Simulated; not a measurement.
# CdI2, space group P6_3mc: a single point

With the DFT code, driven from Python.

Run as a notebook:

```python
from pathlib import Path

import dft as az
import numpy as np
from pymatgen.core import Structure
from pymatgen.symmetry.analyzer import SpacegroupAnalyzer
from scipy.ndimage import map_coordinates
```

```python
KMESH = (6, 6, 2)
FUNCTIONAL = "revpbe"
FILLING = "Fixed"
SCF_TOL = 1e-09
MAX_SCF = 60

cell = (
    az.Lattice.from_parameters(4.24, 4.24, 13.67, alpha=90, beta=90, gamma=120)
    .space_group(186)
    .atom("Cd", [1 / 3, 2 / 3, 0.0])
    .atom("I", [1 / 3, 2 / 3, 0.375])
    .atom("I", [0.0, 0.0, 0.625])
)

len(cell.resolved().sites)
```

    6

```python
calc = (
    cell.calculation()
    .kpoints(*KMESH, center="monkhorst-pack")
    .functional(FUNCTIONAL)
    .occupations(FILLING)
    .pseudopotentials("nc")
    .scf(tolerance=SCF_TOL, max_iterations=MAX_SCF)
    .density()
    .potential()
    .electron_localization_function()
    .output_files(volumetric_format="npy")
    .xc_energy_on_converged_density(["pbesol", "blyp", "pbe"])
)
out = calc.run(threads=1)
summary = out.report
```

    DeckWarning: basis.ecutwfc = 1071 eV, auto-derived from the records' recommended cutoffs: set by Cd (normal level)
    DeckWarning: crystal.symmetry: narrowed to the stabiliser of the k-point mesh — unitary ops 12 → 4; excluded 8 operations that carry a point of the 6×6×2 mesh (shift [0.5, 0.5, 0.5]) off the mesh [...]

```python
summary["published_state_doubts"]
```

    []

```python
print(f"free energy      {summary['free_energy_ev']:.5f} eV")
print(f"per atom         {summary['free_energy_ev'] / len(out.lattice.sites):.5f} eV")
print(f"SCF iterations   {summary['n_iterations']}  (converged: {summary['converged']})")
```

    free energy      -10947.93884 eV
    per atom         -1824.65647 eV
    SCF iterations   10  (converged: True)

```python
final = Structure(out.lattice.cell_ang, [s.symbol for s in out.lattice.sites], [s.position_frac for s in out.lattice.sites])
analyser = SpacegroupAnalyzer(final, symprec=0.01)
standard = analyser.get_conventional_standard_structure()
print(analyser.get_crystal_system(), analyser.get_space_group_symbol(), len(standard), "atoms in the conventional cell")
print("a b c (A):", [round(x, 4) for x in standard.lattice.abc], " angles:", [round(x, 2) for x in standard.lattice.angles])
print(f"mass density {float(final.density):.3f} g/cm^3")
```

    hexagonal P6_3mc 6 atoms in the conventional cell
    a b c (A): [4.24, 4.24, 13.67]  angles: [90.0, 90.0, 120.0]
    mass density 5.715 g/cm^3

```python
folder = Path(out.write_results("fields"))
print("densities in e/A^3, potentials in eV, ELF without unit")
for name in sorted(p.name for p in folder.glob("*.npy")):
    field = np.load(folder / name)
    print(f"{name:16s} {str(field.shape):16s} min {field.min():10.4f}  mean {field.mean():10.4f}  max {field.max():10.4f}")
```

    densities in e/A^3, potentials in eV, ELF without unit
    elf.npy          (48, 48, 150)    min     0.0000  mean     0.3520  max     0.9038
    rho.npy          (48, 48, 150)    min     0.0041  mean     0.3195  max    16.4155
    v_es.npy         (48, 48, 150)    min  -333.4784  mean     2.3103  max    10.7437
    v_tot.npy        (48, 48, 150)    min  -403.9085  mean    -6.2256  max    10.1689

```python
print("other functionals on this density (not self-consistent, eV)")
for entry in summary.get("xc_energy_on_converged_density", []):
    print(entry["functional"], {k: round(v, 3) for k, v in entry.items() if isinstance(v, float)})
```

    other functionals on this density (not self-consistent, eV)
    pbesol {'e_xc_with_core_ev': -1740.432, 'free_energy_ev': -10930.481}
    blyp {'e_xc_with_core_ev': -1739.612, 'free_energy_ev': -10929.661}
    pbe {'e_xc_with_core_ev': -1755.418, 'free_energy_ev': -10945.466}

```python
rho = out.density()
total = sum(channel.density_e_per_ang3 for channel in rho.channels[:2])
grid_cell = np.asarray(rho.fft_grid_basis) @ out.lattice.cell_ang
partner = min(final.get_neighbors(final[0], 5.0), key=lambda n: n.nn_distance)
line = np.linspace(final[0].coords, partner.coords, 13)
points = (line @ np.linalg.inv(grid_cell)) * rho.dims
values = map_coordinates(total, points.T, order=3, mode="grid-wrap")
print(f"from {final[0].specie} to {partner.specie}, {partner.nn_distance:.3f} A")
for t, value in zip(np.linspace(0, partner.nn_distance, 13), values):
    print(f"{t:7.3f} A  {value:9.4f} e/A^3")
```

    from Cd to I, 2.985 A
      0.000 A     2.8520 e/A^3
      0.249 A    13.6255 e/A^3
      0.498 A    11.5288 e/A^3
      0.746 A     2.4486 e/A^3
      0.995 A     0.5744 e/A^3
      1.244 A     0.2612 e/A^3
      1.493 A     0.2618 e/A^3
      1.741 A     0.3993 e/A^3
      1.990 A     0.6346 e/A^3
      2.239 A     0.6935 e/A^3
      2.488 A     0.3821 e/A^3
      2.737 A     0.0849 e/A^3
      2.985 A     0.0035 e/A^3

```python
print("doubts on the final state:", summary["published_state_doubts"] or "none")
print("warnings:", sorted({n["data"]["kind"] for n in out.notices if n["data"].get("severity") in ("warning", "doubt")}) or "none")
```

    doubts on the final state: none
    warnings: none

What to keep in mind:
- These settings explore the input space; cutoff and mesh may be short of convergence.
- Such functionals run on norm-conserving files made under PBE, which can move pressures by some GPa.
- Of the deposited cell: the entry's cell lengths or inner coordinates differ somewhat from later room-temperature determinations.
- Grid values close to the nuclei reflect the PAW or pseudopotential construction, not the all-electron fields.
- The starting cell is as deposited in a crystallographic database; the results hold for this polymorph, which needn't be the stable one.
- Warnings are shown shortened and without file and line.
- Run time: 57 s on 1 thread of Intel(R) Xeon(R) Platinum 8375C CPU @ 2.90GHz (Ice Lake), with other jobs on the host, peak memory 0.81 GiB.

(Lines on the test bed's own set-up are left out of the output.)
